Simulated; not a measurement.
Li2CO3 — field gradients at the nuclei

The cell is a COD entry, its atoms then relaxed with PBE in this cell.

Space group P6_3/mcm (No. 193); a = 4.4568, c = 5.1254 Å, γ = 120.00°.

| site | Wyckoff | site symmetry | x | y | z |
| --- | --- | --- | --- | --- | --- |
| Li | 4d | 3.2 | 0.3333 | 0.6667 | 0.0000 |
| C | 2a | -62m | 0.0000 | 0.0000 | 0.2500 |
| O | 6g | m2m | 0.2894 | 0.0000 | 0.2500 |

One atom of each set is listed.

Computed with an electronic-structure code: DFT, r2SCAN, plane waves and PAW, scalar-relativistic, 500 eV cutoff, Γ-centred 5×5×4 k-points, Fermi–Dirac smearing 0.02 eV.

V_zz is the principal component of the electric field gradient with the largest magnitude, η = (V_xx − V_yy)/V_zz and C_Q = eQV_zz/h.

⁷Li: I = 3/2, Q = -40.10 mb; ¹⁷O: I = 5/2, Q = -25.58 mb. Q values from Pyykkö, Mol. Phys. 116, 1328 (2018).

```csv
site,atoms,first shell,"V_xx, V_yy, V_zz (10²¹ V/m²)",η,C_Q (MHz)
Li,4,6 O at 2.04 Å,"0.058, 0.058, -0.12",0.00,0.113
C,2,3 O at 1.29 Å,"-1.70, -1.70, 3.39",0.00,–
O,6,"1 C at 1.29 Å, 4 Li at 2.04 Å; also 4 Li at 3.15 Å","0.17, 12.72, -12.89",0.97,7.97
```

An axis of threefold or higher order runs through Li and C, so V_zz lies along it and η is zero.

C has no stable isotope with a ground-state quadrupole moment in the table, so no C_Q is given.

At this cell the r2SCAN pressure is 8 GPa, so with r2SCAN the cell would grow if it were relaxed. The largest force is 0.5 eV/Å, so the atoms aren't at the calculated equilibrium and relaxing them would move these values. With these PAW files V_zz is typically within 2 to 3 % of all-electron values, but misses above 10 % occur on Li. Where η is near 1 the sign of V_zz means little.

Timing: the run behind this (12 atoms in its input) needed 13 s on one thread of Arm Neoverse V1, with a peak memory of 0.58 GiB. Command: `dft run input.yaml --threads 1 --pin off --max-ram 2560MiB --backend cpu --events-out ev --progress --plain --runs-dir out`. The host was shared, and the program was a development build.
